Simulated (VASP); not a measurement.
## BAs in VASP: convergence with ENCUT

The system is BAs.

```
CELL_PARAMETERS angstrom
0.00000 2.38850 2.38850
2.38850 0.00000 2.38850
2.38850 2.38850 0.00000
ATOMIC_POSITIONS crystal
As 0.75375 0.74433 0.75207
B 0.00617 0.99306 0.00322
```

The cell isn't the ideal one: atoms moved at random, drawn with an rms of 0.02 Å.

* Program: VASP 6.6.1
* Task: single point
* Functional: PBE
* Potentials or basis: VASP PAW PBE potentials, release 64 (As, B)
* Cutoff: 200 eV
* k mesh: 7 × 7 × 7
* Occupations: gaussian, width 0.02 eV
* Spin: no spin polarisation

These are the settings of the first run; the series varies ENCUT, with any setting tied to it.

Hardware: 1 thread of Intel(R) Xeon(R) Platinum 8375C CPU @ 2.90GHz (Ice Lake), on a shared host.

| ENCUT | energy less the tightest run, at zero smearing (meV/atom) | gap on the mesh (eV) | SCF cycles | CPU time (s) | peak memory (GiB) |
| --- | --- | --- | --- | --- | --- |
| 200 eV | 105.71 | 1.075 | 13 | 6.1 | 0.11 |
| 250 eV | 29.44 | 1.126 | 13 | 16 | 0.12 |
| 300 eV | 6.69 | 1.132 | 13 | 19 | 0.13 |
| 350 eV | 1.93 | 1.132 | 13 | 24 | 0.15 |
| 400 eV | 1.13 | 1.133 | 13 | 19 | 0.16 |
| 450 eV | 1.17 | 1.133 | 13 | 24 | 0.16 |
| 500 eV | 0.99 | 1.133 | 13 | 50 | 0.19 |
| 600 eV | 0.41 | 1.133 | 13 | 52 | 0.2 |
| 800 eV | 0.00 | 1.133 | 13 | 53 | 0.25 |

Against the tightest run, the energy stays within 1 meV/atom from 500 eV on; the gap on the mesh stays within 0.01 eV from 250 eV on. The tightest run that finished is the yardstick and may itself not be fully converged.

Caveat, for the tightest run too: an odd mesh through Γ misses points on the zone boundary, where band edges often lie.
